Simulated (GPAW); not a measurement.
Here is a GPAW 26.7.0 calculation.

run.py

```python
from ase import Atoms
from ase.eos import EquationOfState
from ase.io import Trajectory
from ase.units import GPa
from gpaw import GPAW, PW

atoms = Atoms(['Ga', 'P', 'P', 'Al'],
              cell=[[3.86549234, 0.0, 0.0],
                    [0.0, 3.86549234, 0.0],
                    [0.0, 0.0, 5.45560781]],
              scaled_positions=[[0.0, 0.0, 0.0],
                                [0.5, 0.0, 0.7496088],
                                [0.0, 0.5, 0.2503912],
                                [0.5, 0.5, 0.5]],
              pbc=True)

traj = Trajectory('eos.traj', 'w')
volumes, energies = [], []
for x in [0.94, 0.96, 0.98, 1.0, 1.02, 1.04, 1.06]:
    a = atoms.copy()
    a.set_cell(atoms.cell * x**(1 / 3), scale_atoms=True)
    calc = GPAW(mode=PW(600),
                xc='PBE',
                kpts={'size': (7, 7, 5), 'gamma': True},
                occupations={'name': 'fermi-dirac', 'width': 0.05},
                nbands=18,
                convergence={'density': 1e-05, 'energy': 1e-05},
                maxiter=150,
                txt=f'eos-{x:.2f}.txt')
    a.calc = calc
    energies.append(a.get_potential_energy(force_consistent=True))
    volumes.append(a.get_volume())
    p = -a.get_stress()[:3].mean() / GPa
    calc.write(f'eos-{x:.2f}.gpw')
    traj.write(a)
    print(f'{x:.2f} {volumes[-1]:10.4f} A^3 {energies[-1]:14.6f} eV {p:9.3f} GPa', flush=True)

v0, e0, B = EquationOfState(volumes, energies, eos='birchmurnaghan').fit()
print(f'V0 = {v0:.4f} A^3, E0 = {e0:.6f} eV, B0 = {B / GPa:.2f} GPa')
```

Potentials or basis: GPAW PAW data sets (gpaw-data 1.2.1), pw.

Launch:

```console
$ OMP_NUM_THREADS=1 python run.py
```

Problem. Estimate the bulk modulus at fixed shape and positions.

Solution. 81 GPa.

Problem. Predict the pressure derivative of the bulk modulus.

Solution. 4.3.

Problem. What does it give for the equilibrium volume?

Solution. 21.12 Å³/atom.

Energy against volume, from the lowest point:
| volume (Å³/atom) | energy (meV/atom) |
| --- | --- |
| 19.157 | 55.01 |
| 19.564 | 33.26 |
| 19.972 | 17.45 |
| 20.379 | 6.97 |
| 20.787 | 1.32 |
| 21.195 | 0.00 |
| 21.602 | 2.59 |

Caveat: the data sets keep Ga 3d, Li 1s and Be 1s frozen, and some such compounds lay over 1.5 % in volume off other programs; the cell was scaled at fixed shape and fractional positions, which overstates the stiffness of a crystal with free parameters, most of all of layers and chains.

Cost: the PBE equation of state behind this (4 atoms in its input) took 2.5 min (wall time) on one thread of Arm Neoverse V2. The host was shared with other jobs, which can slow a run.
